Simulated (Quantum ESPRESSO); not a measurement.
## TiGa under changes of volume

One of the cells (15.451 Å³/atom); the others are scaled copies at fixed shape and fractional positions:

```
Ga Ti
1.0
     2.79596    0.00000    0.00000
     0.00000    2.79596    0.00000
     0.00000    0.00000    3.95289
Ga Ti
1 1
Direct
  0.00000 0.00000 0.00000
  0.50000 0.50000 0.50000
```

The cell comes from a database or a generator and needn't be the stable form of this composition.

| Quantity | Value |
| --- | --- |
| Program | Quantum ESPRESSO 7.5 |
| Functional | PBE |
| Potentials or basis | SSSP 1.3 efficiency PBE |
| Cutoff | 952 eV |
| Density cutoff | 7619 eV |
| k mesh | 9 × 9 × 7 |
| Occupations | fermi-dirac, width 0.05 eV |
| Spin | no spin polarisation |

```csv
volume (Å³/atom),energy over the lowest point (meV/atom),pressure (GPa)
14.524,?,?
14.833,21.90,7.8
15.142,9.31,4.9
15.451,2.18,2.2
15.760,0.00,-0.2
16.069,2.26,-2.4
16.378,8.54,-4.4
```

**Question.** What does the run at 14.524 Å³/atom give?

**Answer.** Energy over the lowest point 40.57 meV/atom; pressure 11.1 GPa.

Worked out: A Birch-Murnaghan fit of order 3 (a polynomial in V^(-2/3)) to the other rows has its minimum at 15.75 Å³/atom with B0 = V·E''(V) = 118 GPa and B' = 4.2 at fixed shape and positions, which overstates the stiffness. It gives 40.57 meV/atom at 14.524 Å³/atom, against the run's 40.57, and -dE/dV = 11.4 GPa, against 11.1.

Energies are extrapolated to zero smearing.

Time and hardware: 7 timed runs behind this (PBE single point; inputs of 2 atoms) took 90 s to 2 min of wall time each (median 1.7 min), on one thread of Arm Neoverse V1. Launch command: `OMP_NUM_THREADS=1 pw.x -in pw.in > pw.out`. The hosts were shared with other jobs.
